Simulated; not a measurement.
# NbB2 (P6/mmm): further runs

The runs below take NbB2 through relaxation of cell and atoms, with PBEsol.

Program: an electronic-structure code. These are calculated values, not measurements. Logs are shortened: lines on timing, memory, paths and dates and some standing lists are left out, and cuts for length are marked.

### Step 1. The structure

The structure is hexagonal, space group P6/mmm (No. 191). Conventional cell: a = 3.086 Å, b = 3.086 Å, c = 3.306 Å, α = 90.00°, β = 90.00°, γ = 120.00°. Nb (site symmetry 6/mmm) has 12 B at 2.43 Å as nearest neighbours. B (site symmetry -6m2) is surrounded by 3 B at 1.78 Å.

### Step 2. Relaxation of cell and atoms, PBEsol, target pressure 20 GPa, at which the enthalpy is minimised

File input.yaml:

```yaml
crystal:
  lattice:
    - [3.086, 0.0, 0.0]
    - [-1.543, 2.6725543961, 0.0]
    - [0.0, 0.0, 3.306]
  atoms:
    - { symbol: Nb, position: [0.0, 0.0, 0.0] }
    - { symbol: B, position: [0.6666666667, 0.3333333333, 0.5] }
    - { symbol: B, position: [0.3333333333, 0.6666666667, 0.5] }
kpoints:
  mp_grid: { grid: [10, 10, 8] }
scf:
  occupations: { method: fermi_dirac, width: 0.05 }
hamiltonian:
  xc: pbesol
  pseudopotentials: { kind: all_electron, lapw: { basis_error: 0.002 } }
output:
  forces: true
  stress: true
relax:
  f_tol: 0.01
  max_steps: 60
  cell: { p_target: 20 }
```

Potentials or basis: all-electron LAPW, scalar-relativistic.

Launch:

```console
$ dft run input.yaml --threads 2 --pin off --max-ram 8192MiB --backend cpu --events-out ev --progress --plain --runs-dir out
```

The log of the run:

```text
Warning: RAYON_NUM_THREADS=2 ignored (pool sized by the plan → 2); use --threads N
The last accepted step is kept in <dir> (removed where the run ends without a failure and the disk answers)
LAPW: plane waves up to 8.660 Å⁻¹, error target 2.0e-3 eV per atom; small_component_spin mean_spin; B in spheres of 0.864 Å, 5 of its electrons in bands, Dirac shells []; Nb in spheres of 1.213 Å, 31 of its electrons in bands, Dirac shells [] (how accurate: hamiltonian.pseudopotentials.lapw.basis_error, Limitations)
Engine: dft, aarch64-unknown-linux-gnu
Pseudopotentials: kind: all_electron
Pseudopotential: Nb, LAPW, valence charge 31, lapw/all_electron/scalar/gaussian/Nb, Koelling and Harmon's equation, gaussian nucleus
Pseudopotential: B, LAPW, valence charge 5, lapw/all_electron/scalar/gaussian/B, Koelling and Harmon's equation, gaussian nucleus
Functional definition: PBEsol
  exchange = pbesol_x
  correlation = pbesol_c
Crystal: 3 atoms, lattice volume = 27.266 Å³
Basis set: ecut = 285.71848006773615 eV, 303 PW (Γ), exchange–correlation at level 2
Bands: 25, of which v1, the nominal top of the filled ones, is band 21 counted from 1 (20 counted from 0)
Symmetry: 24 space group operations
Space group: P6/mmm (ITA 191), of the structure as read, at distance tolerance 3.0e-5 Å
k-points: 70 of 800
Non-local potential: Nb, projectors of the file, none
Non-local potential: B, projectors of the file, none
Initial density: superposition of atomic densities (chi_scale 0.1, normalization cell, long waves kept (reshape's long-wave potential 0.00 eV rms))
Initial wavefunctions: plane waves of lowest kinetic energy (no species holds an atomic orbital)
Functional: x = pbesol(κ = 0.804, μ = 0.12345679012345678), c = pbesol(β = 0.046)
iter 1 solved again at ethr=2.27e-2 eV; its pass at ethr=1.00e-1 eV (dr2=9.29e0 eV) is discarded
SCF iter   1: F=—  HF=-105240.461838 eV  |F-HF|=—  |Δ(HF+E_count)|=         —  Δρ=1.35e-1  dr2=9.30e0  ethr=2.27e-2  ⟨swp⟩=2.0  Hψ=11097  notcnv=0
preconditioner: auto → none  [metal: Δε(μ)=0.022 eV  Ē_g=10.796 eV  σ=0.050 eV  W_gap=0.11  n_scr=8 (ndim 8)  ℏωp=23.6 eV  f_vac=0.000  D(μ)=0.99/eV (n_scr^D=8)  sad-step TF]
SCF iter   2: F=—  HF=-105237.514922 eV  |F-HF|=—  |Δ(HF+E_count)|=    2.95e0  Δρ=5.16e-2  dr2=1.37e0  ethr=2.27e-2  ⟨swp⟩=2.2  Hψ=4622  notcnv=0
iter 3 solved again at ethr=1.80e-4 eV; its pass at ethr=3.35e-3 eV (dr2=7.37e-2 eV) is discarded
SCF iter   3: F=—  HF=-105237.216515 eV  |F-HF|=—  |Δ(HF+E_count)|=   2.98e-1  Δρ=1.41e-2  dr2=7.39e-2  ethr=1.80e-4  ⟨swp⟩=2.0  Hψ=9244  notcnv=0
SCF iter   4: F=—  HF=-105237.178284 eV  |F-HF|=—  |Δ(HF+E_count)|=         —  Δρ=5.05e-3  dr2=4.79e-3  ethr=1.80e-4  ⟨swp⟩=2.6  Hψ=5302  notcnv=0
the basis was enlarged: its passes take 36.1 KiB over the memory plan, 2 of 2 planned eigensolver slots
SCF iter   5: F=—  HF=-105237.170966 eV  |F-HF|=—  |Δ(HF+E_count)|=   7.32e-3  Δρ=1.62e-3  dr2=4.03e-4  ethr=1.17e-5  ⟨swp⟩=2.7  Hψ=5099  notcnv=0
SCF iter   6: F=—  HF=-105237.170848 eV  |F-HF|=—  |Δ(HF+E_count)|=   1.18e-4  Δρ=2.38e-4  dr2=1.76e-5  ethr=9.83e-7  ⟨swp⟩=2.0  Hψ=4954  notcnv=0
SCF iter   7: F=—  HF=-105237.170829 eV  |F-HF|=—  |Δ(HF+E_count)|=   1.95e-5  Δρ=4.26e-5  dr2=8.23e-7  ethr=4.29e-8  ⟨swp⟩=2.3  Hψ=4975  notcnv=0
SCF iter   8: F=-105237.170828 eV  HF=-105237.170828 eV  |F-HF|=1.05e-8  |Δ(HF+E_count)|=   9.33e-7  Δρ=5.05e-6  dr2=9.94e-9  ethr=2.01e-9  ⟨swp⟩=3.0  Hψ=5080  notcnv=0
SCF 1 converged in 8 iterations: F = -105237.170828 eV  dr2 = 9.94e-9
relax step   1: F+E_penalty+E_count = -105237.17082806 eV  Δ(F+E_penalty+E_count) = +0.000e0 eV  max|allowed force component| = 8.635e-17 eV/Å  Δτ_max = 0.0000 Å  P = +0.428 GPa  Ω = 27.266 Å³  (8 SCF iters, accepted)
Crystal: 3 atoms, lattice volume = 25.190 Å³
Basis set: ecut = 301.2081807448067 eV, 303 PW (Γ), exchange–correlation at level 2
Initial density: handed on by an earlier stage of this run
Initial wavefunctions: those handed on with the density
iter 1 solved again at ethr=3.07e-5 eV; its pass at ethr=1.00e-1 eV (dr2=1.26e-2 eV) is discarded
SCF iter   1: F=—  HF=-105236.996486 eV  |F-HF|=—  |Δ(HF+E_count)|=         —  Δρ=5.61e-3  dr2=1.23e-2  ethr=3.07e-5  ⟨swp⟩=3.8  Hψ=9404  notcnv=0
preconditioner: auto → none  [metal: Δε(μ)=0.022 eV  Ē_g=10.133 eV  σ=0.050 eV  W_gap=0.11  n_scr=8 (ndim 8)  ℏωp=24.5 eV  f_vac=0.000  D(μ)=1.25/eV (n_scr^D=8)]
iter 2 solved again at ethr=8.91e-7 eV; its pass at ethr=3.00e-5 eV (dr2=3.65e-4 eV) is discarded
SCF iter   2: F=—  HF=-105236.991157 eV  |F-HF|=—  |Δ(HF+E_count)|=   5.33e-3  Δρ=1.51e-3  dr2=3.66e-4  ethr=8.91e-7  ⟨swp⟩=2.0  Hψ=9024  notcnv=0
SCF iter   3: F=—  HF=-105236.990892 eV  |F-HF|=—  |Δ(HF+E_count)|=   2.65e-4  Δρ=1.05e-3  dr2=3.97e-4  ethr=8.91e-7  ⟨swp⟩=3.0  Hψ=5235  notcnv=0
SCF iter   4: F=—  HF=-105236.990789 eV  |F-HF|=—  |Δ(HF+E_count)|=   1.03e-4  Δρ=2.75e-4  dr2=7.22e-6  ethr=8.91e-7  ⟨swp⟩=3.0  Hψ=5086  notcnv=0
SCF iter   5: F=—  HF=-105236.990790 eV  |F-HF|=—  |Δ(HF+E_count)|=   8.36e-7  Δρ=3.84e-5  dr2=1.52e-7  ethr=1.76e-8  ⟨swp⟩=2.1  Hψ=4965  notcnv=0
SCF iter   6: F=-105236.990790 eV  HF=-105236.990790 eV  |F-HF|=1.43e-9  |Δ(HF+E_count)|=   4.88e-8  Δρ=2.51e-6  dr2=1.16e-9  ethr=3.71e-10  ⟨swp⟩=2.1  Hψ=4969  notcnv=0
SCF 2 converged in 6 iterations: F = -105236.990790 eV  dr2 = 1.16e-9
relax step   2: F+E_penalty+E_count = -105236.99078983 eV  Δ(F+E_penalty+E_count) = +1.800e-1 eV  max|allowed force component| = 4.934e-17 eV/Å  Δτ_max = 0.0000 Å  P = +28.109 GPa  Ω = 25.190 Å³  (6 SCF iters, accepted)
Crystal: 3 atoms, lattice volume = 25.784 Å³
Basis set: ecut = 296.5653318907983 eV, 303 PW (Γ), exchange–correlation at level 2
iter 1 solved again at ethr=4.68e-6 eV; its pass at ethr=1.00e-1 eV (dr2=1.92e-3 eV) is discarded
SCF iter   1: F=—  HF=-105237.086592 eV  |F-HF|=—  |Δ(HF+E_count)|=         —  Δρ=2.26e-3  dr2=1.76e-3  ethr=4.68e-6  ⟨swp⟩=4.1  Hψ=9651  notcnv=0
preconditioner: auto → none  [metal: Δε(μ)=0.014 eV  Ē_g=9.922 eV  σ=0.050 eV  W_gap=0.07  n_scr=8 (ndim 8)  ℏωp=24.3 eV  f_vac=0.000  D(μ)=1.20/eV (n_scr^D=8)]
iter 2 solved again at ethr=1.83e-7 eV; its pass at ethr=4.30e-6 eV (dr2=7.52e-5 eV) is discarded
SCF iter   2: F=—  HF=-105237.085692 eV  |F-HF|=—  |Δ(HF+E_count)|=   9.00e-4  Δρ=6.36e-4  dr2=7.57e-5  ethr=1.83e-7  ⟨swp⟩=2.0  Hψ=8770  notcnv=0
SCF iter   3: F=—  HF=-105237.085677 eV  |F-HF|=—  |Δ(HF+E_count)|=   1.50e-5  Δρ=2.07e-4  dr2=5.60e-6  ethr=1.83e-7  ⟨swp⟩=3.0  Hψ=5221  notcnv=0
SCF iter   4: F=—  HF=-105237.085678 eV  |F-HF|=—  |Δ(HF+E_count)|=   9.77e-7  Δρ=1.23e-4  dr2=6.23e-6  ethr=1.37e-8  ⟨swp⟩=3.0  Hψ=5327  notcnv=0
SCF iter   5: F=-105237.085676 eV  HF=-105237.085676 eV  |F-HF|=7.47e-9  |Δ(HF+E_count)|=   1.65e-6  Δρ=9.21e-6  dr2=9.90e-9  ethr=1.37e-8  ⟨swp⟩=2.8  Hψ=5038  notcnv=0
SCF 3 converged in 5 iterations: F = -105237.085676 eV  dr2 = 9.90e-9
relax step   3: F+E_penalty+E_count = -105237.08567629 eV  Δ(F+E_penalty+E_count) = -9.489e-2 eV  max|allowed force component| = 1.419e-16 eV/Å  Δτ_max = 0.0000 Å  P = +19.229 GPa  Ω = 25.784 Å³  (5 SCF iters, accepted)
Crystal: 3 atoms, lattice volume = 25.732 Å³
Basis set: ecut = 296.96396034759147 eV, 303 PW (Γ), exchange–correlation at level 2
iter 1 solved again at ethr=2.31e-8 eV; its pass at ethr=1.00e-1 eV (dr2=9.49e-6 eV) is discarded
SCF iter   1: F=—  HF=-105237.079504 eV  |F-HF|=—  |Δ(HF+E_count)|=         —  Δρ=2.63e-4  dr2=2.24e-5  ethr=2.31e-8  ⟨swp⟩=5.2  Hψ=10064  notcnv=0
preconditioner: auto → none  [metal: Δε(μ)=0.014 eV  Ē_g=9.940 eV  σ=0.050 eV  W_gap=0.07  n_scr=8 (ndim 8)  ℏωp=24.3 eV  f_vac=0.000  D(μ)=1.19/eV (n_scr^D=8)]
SCF iter   2: F=—  HF=-105237.079494 eV  |F-HF|=—  |Δ(HF+E_count)|=   1.07e-5  Δρ=7.75e-5  dr2=1.34e-6  ethr=2.31e-8  ⟨swp⟩=3.0  Hψ=5328  notcnv=0
SCF iter   3: F=—  HF=-105237.079493 eV  |F-HF|=—  |Δ(HF+E_count)|=   3.30e-7  Δρ=3.33e-5  dr2=3.05e-7  ethr=3.27e-9  ⟨swp⟩=3.0  Hψ=5264  notcnv=0
SCF iter   4: F=-105237.079493 eV  HF=-105237.079493 eV  |F-HF|=2.65e-8  |Δ(HF+E_count)|=   9.72e-8  Δρ=1.49e-5  dr2=3.65e-8  ethr=7.43e-10  ⟨swp⟩=3.0  Hψ=5122  notcnv=0
SCF 4 converged in 4 iterations: F = -105237.079493 eV  dr2 = 3.65e-8
relax step   4: F+E_penalty+E_count = -105237.07949317 eV  Δ(F+E_penalty+E_count) = +6.183e-3 eV  max|allowed force component| = 1.665e-16 eV/Å  Δτ_max = 0.0000 Å  P = +19.946 GPa  Ω = 25.732 Å³  (4 SCF iters, accepted)
Crystal: 3 atoms, lattice volume = 25.728 Å³
Basis set: ecut = 296.99394454345844 eV, 303 PW (Γ), exchange–correlation at level 2
iter 1 solved again at ethr=1.02e-10 eV; its pass at ethr=1.00e-1 eV (dr2=4.20e-8 eV) is discarded
SCF iter   1: F=—  HF=-105237.079008 eV  |F-HF|=—  |Δ(HF+E_count)|=         —  Δρ=3.04e-5  dr2=2.04e-7  ethr=1.02e-10  ⟨swp⟩=5.3  Hψ=10255  notcnv=0
preconditioner: auto → none  [metal: Δε(μ)=0.015 eV  Ē_g=9.942 eV  σ=0.050 eV  W_gap=0.07  n_scr=8 (ndim 8)  ℏωp=24.3 eV  f_vac=0.000  D(μ)=1.19/eV (n_scr^D=8)]
SCF iter   2: F=-105237.079008 eV  HF=-105237.079008 eV  |F-HF|=1.19e-8  |Δ(HF+E_count)|=   1.00e-7  Δρ=1.24e-5  dr2=1.79e-8  ethr=1.02e-10  ⟨swp⟩=3.0  Hψ=5492  notcnv=0
SCF 5 converged in 2 iterations: F = -105237.079008 eV  dr2 = 1.79e-8
relax step   5: F+E_penalty+E_count = -105237.07900830 eV  Δ(F+E_penalty+E_count) = +4.849e-4 eV  max|allowed force component| = 6.785e-17 eV/Å  Δτ_max = 0.0000 Å  P = +20.002 GPa  Ω = 25.728 Å³  (2 SCF iters, accepted)
Basis set: ecut = 296.99394454345844 eV, 315 PW (Γ), exchange–correlation at level 2
iter 1 solved again at ethr=4.73e-11 eV; its pass at ethr=1.00e-1 eV (dr2=1.94e-8 eV) is discarded
SCF iter   1: F=—  HF=-105237.079001 eV  |F-HF|=—  |Δ(HF+E_count)|=         —  Δρ=2.34e-5  dr2=2.12e-8  ethr=4.73e-11  ⟨swp⟩=5.0  Hψ=11963  notcnv=0  reapply=34
SCF iter   2: F=-105237.079001 eV  HF=-105237.079001 eV  |F-HF|=8.70e-9  |Δ(HF+E_count)|=   2.43e-8  Δρ=1.16e-5  dr2=5.31e-9  ethr=4.73e-11  ⟨swp⟩=3.0  Hψ=5134  notcnv=0
SCF 6 converged in 2 iterations: F = -105237.079001 eV  dr2 = 5.31e-9
relax step   6: F+E_penalty+E_count = -105237.07900118 eV  Δ(F+E_penalty+E_count) = +7.127e-6 eV  max|allowed force component| = 1.850e-17 eV/Å  Δτ_max = 0.0000 Å  P = +20.001 GPa  Ω = 25.728 Å³  stress off target by 8.03e-3 GPa  SCF on the basis re-selected at this cell (its energy is not comparable with the rows above)  (2 SCF iters)
basis re-selected at this cell: Δ(F+E_penalty+E_count) = +7.127e-6 eV, ΔP = -0.001 GPa vs the last step (what re-selecting the basis moved, after the strain that the cell walked since its last selection, with what the two solves' SCF thresholds leave and, on support functions, any second-order correction that the steps lacked; it is no measure of the basis error at this ecutwfc). This SCF's stress stands 8.03e-3 GPa from its target on what of the cell is left free (relax.cell.stress_tol is 5.00e-2 GPa) and its largest allowed force component is 1.85e-17 eV/Å (relax.f_tol is 1.00e-2 eV/Å): within both
SCF converged after 2 iterations
Free energy (F): -105237.079001 eV
Harris-Foulkes:  -105237.079001 eV  (|F-HF|=8.70e-9)
Internal energy: -105237.069637 eV  (E = F + TS)
E sigma→0 (E₀):  -105237.074319 eV
Entropy (-TS):   -0.009364 eV (-3.121 meV/atom)
Fermi energy:    21.511422 eV
--- Per-component energies (eV) ---
  E_band       = -5043.099349
  E_kinetic    = 108823.060143
  E_xc         = -3402.882424
  E_electrostatic = -210657.247356  (all electrons and nuclei)
  E_smearing   = -0.009364  (= −TS)
  E_closure    = 0.000000  (closes the sum)
  E_atoms      = -105209.714664  (free atoms, spherical and without spin; not in F)
  Σ components = -105237.079001   (vs F -105237.079001, Δ=0.00e0)
  Basis errors (estimates in eV, not in F): energy 1.0e-3 per atom: plane waves 9.8e-4 (5.4e-4 summed), levels above the bands 1.3e-39, relativity 1.2e-8, radial functions 3.5e-5, core shells 3.6e-11; eigenvalues (radial functions only) 2.8e-6; not estimated: angular momenta, meshes, grids; target (lapw.basis_error) 2.0e-3; muffin-tin radii B 0.848 Å, Nb 1.190 Å
--- Forces (eV/Å), atoms counted from 1 ---
  atom   1  Nb     0.00000000     0.00000000     0.00000000
  atom   2  B      0.00000000    -0.00000000     0.00000000
  atom   3  B      0.00000000     0.00000000    -0.00000000
  max |Σ_I F_I| component: 1.85e-17 eV/Å
--- Stress (GPa, compression-positive) ---
       20.005613       0.000000       0.000000
        0.000000      20.005613      -0.000000
        0.000000      -0.000000      19.991966
  P = ⅓ Tr σ = 20.0011 GPa (200.011 kbar)
--- Relaxed structure (5 steps of the walk, 5 accepted, 1 SCFs on fresh bases) ---
  F+E_penalty+E_count = -105237.07900118 eV   max|allowed force component| = 1.850e-17 eV/Å   (the final SCF, on the basis selected at the relaxed cell)
  cell:  # Å, volume = 25.7283 Å³
    - [3.0389790213760257, 4.048074472440655e-33, 9.215128880352711e-34]
    - [-1.5194895106880129, 2.6318330340796114, -2.0876305517051663e-18]
    - [7.051480436608904e-34, -2.58243821492883e-18, 3.2168098764908164]
  atoms:
    - { symbol: Nb, position: [-3.2667268829215665e-34, -9.708523139204643e-35, -1.0113818438210248e-37] }
    - { symbol: B, position: [0.6666666666666666, 0.3333333333333333, 0.5] }
    - { symbol: B, position: [0.3333333333333333, 0.6666666666666666, 0.5] }
```

Run time: 20 s. Hardware: 2 threads of Arm Neoverse V1, shared host; peak memory 0.34 GiB.

Results:

* Free energy: -105237.0790 eV
* Relaxed volume: 8.58 Å³/atom
* Relaxed cell: a = 3.039 Å, b = 3.039 Å, c = 3.217 Å, α = 90.00°, β = 90.00°, γ = 120.00°
* Space group after relaxing (to 0.05 Å): P6/mmm (No. 191)
* Energy change on relaxing (the enthalpy is what falls): +30.6 meV/atom
* Ionic steps: 6
* Pressure after relaxing: 20.0 GPa

Step by step:
```tsv
step	energy change (eV)	largest force (eV/Å)	volume (Å³)
1	0.0000	0.0000	27.27
2	0.1800	0.0000	25.19
3	0.0852	0.0000	25.78
4	0.0913	0.0000	25.73
5	0.0918	0.0000	25.73
6	0.0918	0.0000	25.73
```

Final structure:
```xyz
3
Lattice="3.0390 0.0000 0.0000 -1.5195 2.6318 0.0000 0.0000 0.0000 3.2168" Properties=species:S:1:pos:R:3 pbc="T T T"
Nb    0.0000    0.0000    0.0000
B     1.5195    0.8773    1.6084
B     0.0000    1.7546    1.6084
```

### Step 3. Relaxation of cell and atoms, PBEsol, target pressure 30 GPa, at which the enthalpy is minimised

Edit input.yaml of step 2 so:

```diff
@@ -22,2 +22,2 @@
   max_steps: 60
-  cell: { p_target: 20 }
+  cell: { p_target: 30 }
```

Potentials or basis: all-electron LAPW, scalar-relativistic.

Launch:

```console
$ dft run input.yaml --threads 2 --pin off --max-ram 8192MiB --backend cpu --events-out ev --progress --plain --runs-dir out
```

Wall time 20 s (2 threads of Arm Neoverse V1, shared host); peak memory 0.34 GiB.

It converged, with:

| Property | Result |
| --- | --- |
| Free energy | -105236.9797 eV |
| Relaxed volume | 8.36 Å³/atom |
| Relaxed cell | a = 3.015 Å, b = 3.015 Å, c = 3.187 Å, α = 90.00°, β = 90.00°, γ = 120.00° |
| Space group after relaxing (to 0.05 Å) | P6/mmm (No. 191) |
| Energy change on relaxing (the enthalpy is what falls) | +63.7 meV/atom |
| Ionic steps | 6 |
| Pressure after relaxing | 30.0 GPa |

The path:
```
step  energy change (eV)  largest force (eV/Å)  volume (Å³)
   1              0.0000                0.0000        27.27
   2              0.2739                0.0000        24.71
   3              0.1811                0.0000        25.14
   4              0.1908                0.0000        25.09
   5              0.1911                0.0000        25.09
   6              0.1911                0.0000        25.09
```

Final structure:
```
Nb B
1.0
     3.01511    0.00000    0.00000
    -1.50756    2.61116    0.00000
     0.00000    0.00000    3.18678
Nb B
1 2
Cartesian
  0.0000 0.0000 0.0000
  1.5076 0.8704 1.5934
  0.0000 1.7408 1.5934
```
